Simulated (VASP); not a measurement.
SnS:

```
Sn S
1.0
     0.00000    2.90000    2.90000
     2.90000    0.00000    2.90000
     2.90000    2.90000    0.00000
Sn S
1 1
Cartesian
  2.9000 2.9000 2.9000
  0.0000 0.0000 0.0000
```

Measurements of this composition are mostly on another form, of space group No. 62.

| Quantity | Value |
| --- | --- |
| Program | VASP 6.6.1 |
| Task | relaxation of cell and atoms |
| Functional | PBEsol |
| Potentials or basis | VASP PAW PBE potentials, release 64 (Sn_d, S) |
| Cutoff | 600 eV |
| k mesh | 10 × 10 × 10 |
| Occupations | gaussian, width 0.03 eV |
| Spin | no spin polarisation |

At the start: pressure -1.7 GPa; volume 24.39 Å³/atom.

Q: Where does the relaxation end?

A: Over 3 steps the energy falls by 3.6 meV/atom and the volume is 23.71 Å³/atom (-2.8 %); space group Fm-3m (No. 225, to 0.05 Å).

Step by step:
```csv
step,energy change (eV),largest force (eV/Å),pressure (GPa),volume (Å³)
1,0.0000,0.0000,-1.65,48.78
2,-0.0065,0.0000,0.51,47.02
3,-0.0071,0.0000,0.03,47.42
```

Final structure:
```xyz
2
Lattice="0.0000 2.8728 2.8728 2.8728 0.0000 2.8728 2.8728 2.8728 0.0000" Properties=species:S:1:pos:R:3 pbc="T T T"
Sn    2.8728    2.8728    2.8728
S     0.0000    0.0000    0.0000
```

Caveat: the PAW data sets were made with another functional, which shifts forces and pressure a little.

Cost: the PBEsol cell relaxation behind this (2 atoms in its input) took 28 s on 4 MPI ranks of Intel Xeon 6975P-C (Granite Rapids). Command: `mpirun -np 4 vasp_std > vasp.out`. The host was shared with other jobs.
